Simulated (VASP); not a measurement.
SrCoO3:

```xyz
5
Lattice="3.8289 0.0000 0.0000 0.0000 3.8289 0.0000 0.0000 0.0000 3.8289" Properties=species:S:1:pos:R:3 pbc="T T T"
Sr    0.0000    0.0000    0.0000
Co    1.9144    1.9144    1.9144
O     1.9144    1.9144    0.0000
O     0.0000    1.9144    1.9144
O     1.9144    0.0000    1.9144
```

| Item | Value |
| --- | --- |
| Program | VASP 6.6.1 |
| Task | relaxation of cell and atoms |
| Functional | PBEsol |
| Potentials or basis | VASP PAW PBE potentials, release 64 (Sr_sv, Co, O) |
| Cutoff | 600 eV |
| k mesh | 8 × 8 × 8 |
| Occupations | gaussian, width 0.02 eV |
| Spin | collinear spin, ferromagnetic start |
| Starting moments | [0.0, 2.0, 0.0, 0.0, 0.0] μB |
| Hubbard terms | Co d U = 3.3 eV |

At the start: pressure -6.2 GPa; volume 11.23 Å³/atom.

Q: Where does the relaxation end?

A: Over 12 steps the energy falls by 9.7 meV/atom and the volume is 10.76 Å³/atom (-4.1 %); space group Pm-3m (No. 221, to 0.05 Å); moment 2.86 μB per cell.

The path:
| step | energy change (eV) | largest force (eV/Å) | pressure (GPa) | volume (Å³) |
| --- | --- | --- | --- | --- |
| 1 | 0.0000 | 0.0000 | -6.16 | 56.13 |
| 2 | -0.0362 | 0.0000 | 3.63 | 52.70 |
| 3 | -0.0483 | 0.0000 | 0.06 | 53.78 |
| 4 | -0.0483 | 0.0000 | -0.10 | 53.82 |
| 5 | -0.0483 | 0.0000 | -0.08 | 53.82 |
| 6 | -0.0483 | 0.0000 | -0.09 | 53.82 |
| 7 | -0.0483 | 0.0000 | -0.08 | 53.82 |
| 8 | -0.0483 | 0.0000 | -0.08 | 53.82 |
| 9 | -0.0483 | 0.0000 | -0.08 | 53.82 |
| 10 | -0.0483 | 0.0000 | -0.08 | 53.82 |
| 11 | -0.0483 | 0.0000 | -0.07 | 53.82 |
| 12 | -0.0483 | 0.0000 | -0.05 | 53.82 |

Final structure:
```cif
data_structure
_symmetry_space_group_name_H-M 'P 1'
_symmetry_Int_Tables_number 1
_cell_length_a 3.7755
_cell_length_b 3.7755
_cell_length_c 3.7755
_cell_angle_alpha 90.000
_cell_angle_beta 90.000
_cell_angle_gamma 90.000
_cell_volume 53.82
loop_
_atom_site_label
_atom_site_type_symbol
_atom_site_fract_x
_atom_site_fract_y
_atom_site_fract_z
_atom_site_occupancy
Sr1 Sr 0.00000 0.00000 0.00000 1
Co1 Co 0.50000 0.50000 0.50000 1
O1 O 0.50000 0.50000 0.00000 1
O2 O 0.00000 0.50000 0.50000 1
O3 O 0.50000 0.00000 0.50000 1
```

Caveat: the PAW data sets were made with another functional, which shifts forces and pressure a little; a cell with one magnetic atom can't hold antiferromagnetic order, which such compounds often take.

Run time: the PBEsol+U cell relaxation behind this (5 atoms in its input) took 3.5 min on one MPI rank of Intel Xeon 6975P-C (Granite Rapids). Launch command: `mpirun -np 1 vasp_std > vasp.out`. The host was shared, so the time is rough.
